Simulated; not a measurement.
NbRu:

```
CELL_PARAMETERS angstrom
3.00000 0.00000 0.00000
0.00000 3.00000 0.00000
0.00000 0.00000 3.38000
ATOMIC_POSITIONS crystal
Ru 0.50000 0.50000 0.50000
Nb 0.00000 0.00000 0.00000
```

Base run:

| Property | Result |
| --- | --- |
| Program | unnamed code |
| Functional | r2SCAN |
| Dispersion | D4 |
| Potentials or basis | built-in PAW |
| Cutoff | 500 eV |
| Density cutoff | 2000 eV |
| k mesh | 9 × 9 × 8 |
| Occupations | fermi-dirac, width 0.05 eV |
| Spin | no spin polarisation |

Its results: band gap on the k mesh none (metal or under the smearing width); pressure 8.5 GPa.

Q: The run is repeated on the same cell with these changes: dispersion from D4 to none. What comes out?

A: Band gap on the k mesh none (metal or under the smearing width); pressure 9.8 GPa.

Dispersion adds attraction, which lowers the pressure at fixed volume and, as a term added to the energy, leaves the levels alone.

Caveats: the PAW data sets come from PBE, with cores solved anew for the run's functional, which leaves a small shift of forces and pressure; pairwise dispersion overbinds metals, which lowers pressure and volume (some runs); the density of states is complete only up to the lowest level of the last band computed (some runs).

Not every run made on this cell is shown here.

Of two timed runs behind this (inputs of 2 atoms), the shorter needed 1.9 s of wall time and the longer 7.1 s, on 2 threads of AMD EPYC 9R45 (Zen 5) or Arm Neoverse V1. For example: r2SCAN band structure, 1.9 s. The hosts were shared with other jobs. The program was a development build.
